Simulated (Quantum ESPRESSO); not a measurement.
## PbI2 under changes of volume

One of the cells (41.788 Å³/atom); the others are scaled copies at fixed shape and fractional positions:

```
CELL_PARAMETERS angstrom
4.55500 0.00000 0.00000
-2.27750 3.94475 0.00000
0.00000 0.00000 6.97700
ATOMIC_POSITIONS crystal
Pb 0.00000 0.00000 0.00000
I 0.66667 0.33333 0.73500
I 0.33333 0.66667 0.26500
```

```yaml
Program: Quantum ESPRESSO 7.5
Functional: PBEsol
Potentials_or_basis: GBRV 1.5 PBEsol
Cutoff: 612 eV
Density_cutoff: 4898 eV
k_mesh: 7 × 7 × 4
Occupations: fermi-dirac, width 0.05 eV
Spin: no spin polarisation
```

| volume (Å³/atom) | energy over the lowest point (meV/atom) | pressure (GPa) | gap on the mesh (eV) |
| --- | --- | --- | --- |
| 39.281 | 14.67 | 2.0 | 2.05 |
| 40.117 | 6.32 | 1.2 | 2.07 |
| 40.953 | 1.56 | 0.6 | 2.10 |
| 41.788 | 0.00 | 0.0 | 2.12 |
| 42.624 | ? | ? | ? |
| 43.460 | 5.16 | -1.0 | 2.15 |
| 44.296 | 11.30 | -1.4 | 2.17 |

What does the run at 42.624 Å³/atom give?

Energy over the lowest point 1.30 meV/atom; pressure -0.5 GPa; gap on the mesh 2.14 eV.

Worked out: A Birch-Murnaghan fit of order 3 (a polynomial in V^(-2/3)) to the other rows has its minimum at 41.81 Å³/atom with B0 = V·E''(V) = 27 GPa and B' = 4.6 at fixed shape and positions, which overstates the stiffness. It gives 1.30 meV/atom at 42.624 Å³/atom, against the run's 1.30, and -dE/dV = -0.5 GPa, against -0.5. A straight line through the other rows of the gap, of slope 0.989 eV per unit of ln V (its deformation potential), gives 2.13 eV, against the run's 2.14.

Energies are extrapolated to zero smearing.

Caveats: spin-orbit coupling is left out, which as a rule narrows the gap of such compounds by several tenths of an eV; an odd mesh through Γ misses points on the zone boundary, where band edges often lie; this functional lacks dispersion, which binds the layers, so the pressure and a relaxed spacing across them are unreliable.

Time and hardware: 7 timed runs behind this (PBEsol single point; inputs of 3 atoms) needed 37 to 41 s of wall time each (median 40 s), on 2 MPI ranks of AMD EPYC 7R43 (Zen 3). Launch command: `OMP_NUM_THREADS=1 mpirun -n 2 pw.x -nk 2 -in pw.in > pw.out`. The hosts were shared with other jobs, which can slow a run.
